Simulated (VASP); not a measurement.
# BN: how does this run end? (energy and pressure at two fixed cells)

BN, R3m (no. 160), 2 atoms in the cell. optPBE-vdW; PAW potentials N, B (PBE set).

INCAR:
```
SYSTEM = BN
AGGAC    = 0.0          
ALGO     = Normal         ! electronic algorithm
EDIFF    = 1E-7           ! SCF threshold, eV
ENCUT    = 520            ! plane-wave cutoff, eV
GGA      = OR             ! functional
GGA_COMPAT= .False.      
ISIF     = 2              ! what is computed and relaxed
ISMEAR   = 0              ! smearing method
KPAR     = 4            
LASPH    = .True.         ! aspherical terms in the spheres
LCHARG   = .False.        ! write CHGCAR
LREAL    = .False.        ! projectors in reciprocal space
LWAVE    = .False.        ! write WAVECAR
NBANDS   = 11             ! bands
NELM     = 150            ! most SCF steps
PREC     = Accurate       ! precision mode
SIGMA    = 0.02           ! smearing width, eV
```

KPOINTS:
```
Automatic mesh
0
Gamma
  8 8 8
  0 0 0
```

POSCAR.step1:
```
BN
1.0
    0.0000000000      1.8309526724      1.8309526724
    1.8309526724      0.0000000000      1.8309526724
    1.8309526724      1.8309526724      0.0000000000
N B
1 1
Direct
    0.2500000000      0.2500000000      0.2500000000
    0.0079612500      0.0079612500      0.0079612500
```

POSCAR.step2:
```
BN
1.0
    0.0000000000      1.8130010000      1.8130010000
    1.8130010000      0.0000000000      1.8130010000
    1.8130010000      1.8130010000      0.0000000000
N B
1 1
Direct
    0.2500000000      0.2500000000      0.2500000000
    0.0079612500      0.0079612500      0.0079612500
```

Commands (each step's output is kept before the next begins):
```
cat potpaw_PBE.64/N/POTCAR potpaw_PBE.64/B/POTCAR > POTCAR
cp POSCAR.step1 POSCAR
mpirun -np 4 vasp_std > vasp.out
rm WAVECAR CHG
cp POSCAR.step2 POSCAR
mpirun -np 4 vasp_std > vasp.out
```

## Answer

The run ends normally, but its results are wrong: pressure 9.16 in place of 3.34 GPa; gap on the mesh 4.644 in place of 4.404 eV; energy difference -4.4 in place of 2.0 meV/atom.

Cause: nonlocal term not switched on.

Changes that mend it:
```
(all steps)
+ LUSE_VDW = True
```

The working inputs serve as the yardstick here. Their own meshes and cutoffs needn't be converged.

Time and hardware: 3 timed runs behind this (inputs of 2 atoms) needed 9.1 s to 22 min of wall time each, on 4 MPI ranks of Intel Xeon Platinum 8259CL (Skylake/Cascade Lake). Among them: optPBE-vdW relaxation, 22 min. The hosts were shared, so the times are rough.
